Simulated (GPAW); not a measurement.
Crystal: TaNi3.

```
Ta Ni
1.0
     0.00000    2.55115    3.70454
     2.54639    0.00000    3.70454
     2.54639    2.55115    0.00000
Ta Ni
1 3
Direct
  0.00000 0.00000 0.00000
  0.75000 0.75000 0.75000
  0.25000 0.25000 0.25000
  0.50000 0.50000 0.50000
```

The cell comes from a database or a generator and needn't be the stable form of this composition.

Base run:

* Program: GPAW 26.7.0
* Functional: PBEsol
* Potentials or basis: PAW data sets generated in the run's folder for this functional
* Cutoff: 600 eV
* Basis: pw
* k mesh: 6 × 6 × 6
* Occupations: fermi-dirac, width 0.05 eV
* Spin: collinear spin, ferromagnetic start
* Starting moments: [0.0, 1.0, 1.0, 1.0] μB

Its results: pressure -0.6 GPa; net moment 0.00 μB per cell.

Question: The run is repeated on the same cell with these changes: functional from PBEsol to LDA; potentials or basis from PAW data sets generated in the run's folder for this functional to the program's PAW data sets (release 1.2.1) made for this functional. What comes out?

Answer: Pressure -8.5 GPa; net moment 0.00 μB per cell.

Caveats: the stock nickel data set gives pressures a few GPa off other programs.

Wall-clock times with 4 atoms in the input: LDA band structure, 8.7 min; PBEsol band structure, 8.9 min. They ran on one thread of Arm Neoverse V1. The times give a sense of scale, and aren't a controlled comparison. The hosts were shared with other jobs.
